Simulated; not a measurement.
# In₂O₃ — In-115 nuclear quadrupole resonance

Cell: a structure deposited in the COD, atoms as given.

Space group R-3c:H (No. 167); a = 5.4870, c = 14.5100 Å, γ = 120.00°.

```
site  Wyckoff  site symmetry       x       y       z
  In      12c             3.  0.0000  0.0000  0.3573
   O      18e             .2  0.9647  0.3333  0.5833
```

One atom of each set is listed; the run and its k-mesh use a cell of 10 atoms with edges of 5.78, 5.78, 5.78 Å.

Method: Kohn–Sham DFT, PBE, plane waves and PAW, scalar-relativistic, 420 eV cutoff, Γ-centred 7×7×7 k-points, Fermi–Dirac smearing 0.02 eV.

In-115: I = 9/2, Q = 772.0 mb (year-2017 value). Static lattice, zero field.

(1) Predict the zero-field In-115 lines of each site.

(2) And for ¹¹³In (I = 9/2, Q = 761.0 mb) on In?

Answers

(1) For I = 9/2 and η = 0 the lines are |C_Q|/24 times 1, 2, 3 and 4; η shifts the lowest up most.

```tsv
site	atoms	V_zz (10²¹ V/m²)	C_Q (MHz)	η	line frequencies (MHz)
In	4	4.85	90.5	0.00	3.77, 7.54, 11.3, 15.1
```

(2) C_Q scales with Q to 89.2 MHz, with lines at 3.72, 7.44, 11.2, 14.9 MHz.

An axis of threefold or higher order runs through In, so V_zz lies along it and η is zero.

At this cell the PBE pressure is 8 GPa, so with PBE the cell would grow if it were relaxed. Without spin–orbit coupling (the program notes it for In) the gradients can shift by some per cent, and by up to a factor of two, as the program warns.

The run took 6.5 s of wall time (23 s of CPU time) and 0.67 GiB at its peak, on 4 threads of Arm Neoverse V2 (aarch64; 8 cores open to the job, memory cap 8.0 GiB, no GPU), a shared host with a load of 0.4 a core.
